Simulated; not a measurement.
V:

```xyz
1
Lattice="-1.3777 1.6412 1.6479 1.5050 -1.4913 1.6253 1.2725 1.3861 -1.4980" Properties=species:S:1:pos:R:3 pbc="T T T"
V     0.0000    0.0000    0.0000
```

The cell isn't the ideal one: cell sheared at random, sigma 0.1, atoms nudged by 0.01 Å.

Base run:

| Item | Value |
| --- | --- |
| Program | unnamed code |
| Functional | PBE |
| Potentials or basis | built-in PAW |
| Cutoff | 420 eV (not typed: the program's choice for these potentials) |
| k mesh | 9 × 10 × 11 |
| Occupations | fermi-dirac, width 0.05 eV |
| Spin | collinear spin, ferromagnetic start |
| Starting moments | [2.5] μB |
| Fixed moment | 2.5 μB |

Its results: pressure 30.3 GPa; site moments V +1.88 μB.

After a change of settings the same cell gave: pressure 70.4 GPa; site moments V +2.88 μB. Which change was it?
A. fixed moment from 2.5 μB to 1 μB; moments at the start from [2.5] to [1.0]
B. fixed moment from 2.5 μB to 1.5 μB; moments at the start from [2.5] to [1.5]
C. fixed moment from 2.5 μB to 2 μB; moments at the start from [2.5] to [2.0]
D. fixed moment from 2.5 μB to 4 μB; moments at the start from [2.5] to [4.0]

D.

Caveats: the pressure on the cell as given is tens of GPa; the total moment is fixed, so each spin has its own Fermi level; the thresholds are loose for stress.

Run times: 7 timed runs behind this (PBE single point) took 6.6 to 9.2 s of wall time each (median 7.2 s), on 2 threads of Arm Neoverse V1. Launch command: `dft run input.yaml --threads 2 --pin off --max-ram 5632MiB --backend cpu --events-out ev --progress --plain --runs-dir out`. The hosts were shared, so the times are rough. The program was a development build.
